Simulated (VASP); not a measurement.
# CdAg (Pm-3m) in VASP: a series of runs, part 2 of 2

VASP 6.6.1.

### Step 3. Relaxation of cell and atoms, PBE

This run uses another cell than the first one, of 18.46 Å³/atom, 0.950 times its volume.

INCAR

```
SYSTEM = CdAg
ALGO = Fast
EDIFF = 1E-6
EDIFFG = -0.005
ENCUT = 600
GGA = PE
IBRION = 2
ISIF = 3
ISMEAR = 0
LASPH = .TRUE.
LCHARG = .FALSE.
LREAL = .FALSE.
LWAVE = .FALSE.
NELM = 100
NSW = 100
PREC = Accurate
SIGMA = 0.1
```

KPOINTS

```
k-points
0
G
  12 12 12
  0 0 0
```

POSCAR

```
CdAg
1.0
    3.3300000000      0.0000000000      0.0000000000
    0.0000000000      3.3300000000      0.0000000000
    0.0000000000      0.0000000000      3.3300000000
Cd Ag
1 1
Direct
    0.5000000000      0.5000000000      0.5000000000
    0.0000000000      0.0000000000      0.0000000000
```

Potentials or basis: VASP PAW PBE potentials, release 64 (Cd, Ag).

Started as:

```console
cat potpaw_PBE.64/Cd/POTCAR potpaw_PBE.64/Ag/POTCAR > POTCAR
mpirun -np 1 vasp_std > vasp.out
```

It took 53 s on 1 thread of Intel Xeon 6975P-C (Granite Rapids), shared host; peak memory 0.2 GiB.

The run converged. Its results:

```yaml
Free_energy: -3.5785 eV
Relaxed_volume: 19.49 Å³/atom
Relaxed_cell: a = 3.391 Å, b = 3.391 Å, c = 3.391 Å, α = 90.00°, β = 90.00°, γ = 90.00°
Space_group_after_relaxing_to_0.05_Å: Pm-3m (No. 221)
Energy_gained_by_relaxing: 14.2 meV/atom
Ionic_steps: 3
Pressure_after_relaxing: 0.0 GPa
Band_gap_on_the_k_mesh: none (metal or under the smearing width)
```

Step by step:
```tsv
step	energy change (eV)	largest force (eV/Å)	pressure (GPa)	volume (Å³)
1	0.0000	0.0000	4.69	36.93
2	-0.0239	0.0000	-1.59	39.89
3	-0.0284	0.0000	0.02	38.99
```

Final structure:
```xyz
2
Lattice="3.3908 0.0000 0.0000 0.0000 3.3908 0.0000 0.0000 0.0000 3.3908" Properties=species:S:1:pos:R:3 pbc="T T T"
Cd    1.6954    1.6954    1.6954
Ag    0.0000    0.0000    0.0000
```

Levels at points of the mesh, in eV from the Fermi level:
| k point | band 9 | band 10 | band 11 | band 12 | band 13 | band 14 | band 15 |
| --- | --- | --- | --- | --- | --- | --- | --- |
| (0.00, 0.00, 0.00) | -4.23 | -4.23 | -4.23 | 4.96 | 4.96 | 4.96 | 8.97 |
| (0.50, 0.00, 0.00) | -4.81 | -4.53 | -4.37 | -2.81 | 9.92 | 9.93 | 10.36 |
| (0.50, 0.50, 0.00) | -4.34 | -4.00 | -1.25 | -1.25 | 1.17 | 1.69 | 10.89 |
| (0.50, 0.50, 0.50) | -3.97 | -3.97 | 2.16 | 4.05 | 4.05 | 4.05 | 4.16 |

PBE usually gives volumes a little too large and moduli too small. Zero-point motion and thermal expansion aren't in these numbers.

### Step 4. Single point, PBE

This run uses another cell than the first one, of 18.46 Å³/atom, 0.950 times its volume.

INCAR

```
SYSTEM = CdAg
PREC     = Accurate       ! precision mode
ENCUT    = 520            ! plane-wave cutoff, eV
EDIFF    = 1E-6           ! SCF threshold, eV
ISMEAR   = 0              ! smearing method
SIGMA    = 0.1            ! smearing width, eV
LREAL    = .FALSE.        ! projectors in reciprocal space
LASPH    = .TRUE.         ! aspherical terms in the spheres
NELM     = 100            ! most SCF steps
ALGO     = Normal         ! electronic algorithm
ISIF     = 2              ! what is computed and relaxed
LWAVE    = .FALSE.        ! write WAVECAR
LCHARG   = .FALSE.        ! write CHGCAR
GGA      = PE             ! functional
NBANDS   = 18             ! bands
```

KPOINTS

```
Automatic mesh
0
G
  6 6 6
  0 0 0
```

POSCAR is that of step 3.

Potentials or basis: VASP PAW PBE potentials, release 64 (Cd, Ag).

Started as:

```console
cat potpaw_PBE.64/Cd/POTCAR potpaw_PBE.64/Ag/POTCAR > POTCAR
mpirun -np 1 vasp_std > vasp.out
```

OUTCAR:

```text
SYSTEM = CdAg
   PREC = Accurate
   ENCUT = 520
   EDIFF = 1E-6
   ISMEAR = 0
   LREAL = .FALSE.
   LASPH = .TRUE.
   NELM = 100
   ISIF = 2
   GGA = PE

 ion  position               nearest neighbor table
   1  0.500  0.500  0.500-   2 2.88   2 2.88   2 2.88   2 2.88   2 2.88   2 2.88   2 2.88   2 2.88

   2  0.000  0.000  0.000-   1 2.88   1 2.88   1 2.88   1 2.88   1 2.88   1 2.88   1 2.88   1 2.88

  LATTYP: Found a simple cubic cell.
 ALAT       =     3.3300000000

  Lattice vectors:

 A1 = (   3.3300000000,   0.0000000000,   0.0000000000)
[... 602 lines left out ...]

  FORCE on cell =-STRESS in cart. coord.  units (eV):
  Direction    XX          YY          ZZ          XY          YZ          ZX
  --------------------------------------------------------------------------------------
  -------------------------------------------------------------------------------------
  Total        1.2127601      1.2127601      1.2127601      0.0000000      0.0000000     -0.0000000
  in kB       52.6202328     52.6202328     52.6202328      0.0000000      0.0000000     -0.0000000
  external PRESSURE =      52.6202328 kB  Pullay stress =       0.0000000 kB

 VOLUME and BASIS-vectors are now :
 -----------------------------------------------------------------------------
  energy-cutoff  :      520.00
  volume of cell :       36.93
      direct lattice vectors                 reciprocal lattice vectors
     3.330000000  0.000000000  0.000000000     0.300300300  0.000000000  0.000000000
     0.000000000  3.330000000  0.000000000     0.000000000  0.300300300  0.000000000
     0.000000000  0.000000000  3.330000000     0.000000000  0.000000000  0.300300300

 POSITION                                       TOTAL-FORCE (eV/Angst)
 -----------------------------------------------------------------------------------
      1.66500      1.66500      1.66500         0.000000      0.000000      0.000000
      0.00000      0.00000      0.00000         0.000000      0.000000      0.000000
 -----------------------------------------------------------------------------------
    total drift:                                0.000000      0.000000      0.000000

  FREE ENERGIE OF THE ION-ELECTRON SYSTEM (eV)
  ---------------------------------------------------
  free  energy   TOTEN  =        -3.4794166056 eV

  energy  without entropy=       -3.4727494144  energy(sigma->0) =       -3.47608301
```

OSZICAR:

```text
N       E                     dE             d eps       ncg     rms          rms(c)
DAV:   1     0.155384300275E+03    0.15538E+03   -0.11911E+04   728   0.124E+03
DAV:   2    -0.530461950674E+00   -0.15591E+03   -0.14994E+03   744   0.316E+02
DAV:   3    -0.379611889544E+01   -0.32657E+01   -0.32551E+01   804   0.528E+01
DAV:   4    -0.380463076965E+01   -0.85119E-02   -0.85113E-02   786   0.255E+00
DAV:   5    -0.380469354307E+01   -0.62773E-04   -0.62774E-04   792   0.228E-01    0.650E+00
DAV:   6    -0.350112654770E+01    0.30357E+00   -0.10378E+00   738   0.105E+01    0.439E+00
DAV:   7    -0.348382809234E+01    0.17298E-01   -0.30109E-02   760   0.273E+00    0.266E+00
DAV:   8    -0.347944774890E+01    0.43803E-02   -0.82203E-03   746   0.916E-01    0.270E-01
DAV:   9    -0.347938864165E+01    0.59107E-04   -0.93489E-04   762   0.421E-01    0.934E-02
DAV:  10    -0.347941563985E+01   -0.26998E-04   -0.54075E-05   768   0.880E-02    0.320E-02
DAV:  11    -0.347941663873E+01   -0.99889E-06   -0.12002E-05   770   0.554E-02    0.384E-03
DAV:  12    -0.347941660563E+01    0.33101E-07   -0.35497E-07   400   0.663E-03
   1 F= -.34794166E+01 E0= -.34760830E+01  d E =-.666719E-02
```

It took 7.5 s on 1 thread of Intel Xeon 6975P-C (Granite Rapids), shared host; peak memory 0.16 GiB.

What came out:

```
Free energy            : -3.4794 eV
Pressure               : 5.3 GPa
Band gap on the k mesh : none (metal or under the smearing width)
```

Levels at points of the mesh, in eV from the Fermi level:
```tsv
k point	band 7	band 8	band 9	band 10	band 11	band 12	band 13	band 14	band 15	band 16
(0.00, 0.00, 0.00)	-5.24	-5.24	-4.36	-4.36	-4.36	5.05	5.05	5.05	9.62	10.78
(0.50, 0.00, 0.00)	-5.48	-5.01	-5.01	-4.71	-4.52	-2.90	10.34	10.34	10.72	10.72
(0.50, 0.50, 0.00)	-4.97	-4.46	-4.46	-4.11	-1.45	-1.45	1.39	1.86	11.30	11.85
(0.50, 0.50, 0.50)	-5.81	-5.81	-4.09	-4.09	2.40	4.14	4.14	4.14	4.29	4.29
```

### Step 5. Single point, PBE+U

INCAR

```
SYSTEM = CdAg
PREC = Accurate
ENCUT = 520
EDIFF = 1E-6
ISMEAR = 0
SIGMA = 0.1
LREAL = .False.
LASPH = .True.
NELM = 150
ALGO = Normal
ISIF = 2
LWAVE = .False.
LCHARG = .False.
LMAXMIX = 4
LDAU = .True.
LDAUTYPE = 2
LDAUL = -1 2
LDAUU = 0 8
LDAUJ = 0 0
LDAUPRINT = 1
GGA = PE
NBANDS = 18
```

KPOINTS

```
regular mesh
0
Gamma
  12 12 12
  0 0 0
```

POSCAR

```
CdAg
1.0
    3.3879055163      0.0000000000      0.0000000000
    0.0000000000      3.3879055163      0.0000000000
    0.0000000000      0.0000000000      3.3879055163
Cd Ag
1 1
Direct
    0.5000000000      0.5000000000      0.5000000000
    0.0000000000      0.0000000000      0.0000000000
```

Started as:

```console
cat potpaw_PBE.64/Cd/POTCAR potpaw_PBE.64/Ag/POTCAR > POTCAR
mpirun -np 1 vasp_std > vasp.out
```

Wall time 28 s (1 thread of Intel Xeon 6975P-C (Granite Rapids), shared host); peak memory 0.19 GiB.

It converged, with:

```
Free energy            : -1.2335 eV
Pressure               : 0.3 GPa
Band gap on the k mesh : none (metal or under the smearing width)
```

Levels at points of the mesh, in eV from the Fermi level:
| k point | band 8 | band 9 | band 10 | band 11 | band 12 | band 13 | band 14 | band 15 |
| --- | --- | --- | --- | --- | --- | --- | --- | --- |
| (0.00, 0.00, 0.00) | -7.33 | -6.67 | -6.67 | -6.67 | 5.20 | 5.20 | 5.20 | 9.29 |
| (0.50, 0.00, 0.00) | -7.29 | -7.29 | -6.94 | -4.42 | -3.42 | 9.47 | 9.47 | 10.75 |
| (0.50, 0.50, 0.00) | -6.65 | -6.62 | -6.62 | -1.04 | -1.04 | 0.53 | 1.93 | 10.99 |
| (0.50, 0.50, 0.50) | -7.81 | -6.63 | -6.63 | 2.19 | 3.58 | 3.58 | 3.58 | 4.40 |

Eigenvalues of the final occupation matrices:
```tsv
site	spin	trace	eigenvalues
site 2 d	1	4.79	0.95 0.95 0.95 0.96 0.96
site 2 d	2	4.79	0.95 0.95 0.95 0.96 0.96
```

Caveat: U without spin polarisation on a metal has little footing; the U is typed as a test and isn't derived for this compound.

### Step 6. The runs side by side

```tsv
task	level	U	cell	k mesh	cutoff (eV)	gap on the mesh (eV)	pressure (GPa)
single point	PBE	-	Pm-3m, 19.44 Å³/atom	12 × 12 × 12	520	none	0.3
relaxation of cell and atoms	PBE	-	relaxed	12 × 12 × 12	600	none	0.0
single point	PBE	-	Pm-3m, 18.46 Å³/atom	6 × 6 × 6	520	none	5.3
single point	PBE+U	Ag d U = 8.0 eV	Pm-3m, 19.44 Å³/atom	12 × 12 × 12	520	none	0.3
```

Alike in all rows: potentials or basis VASP PAW PBE potentials, release 64 (Cd, Ag); no spin polarisation; smearing gaussian 0.1 eV.

Every run on the cell as given and a fine mesh finds a metal. The pressure there spans 0.3 GPa (PBE) to 5.3 GPa (PBE); a positive pressure means that this level wants a larger cell, a negative one a smaller.

Caveats: U without spin polarisation on a metal has little footing (some runs); the U is typed as a test and isn't derived for this compound (some runs).

Absolute energies hang on the potentials; compare differences alone.
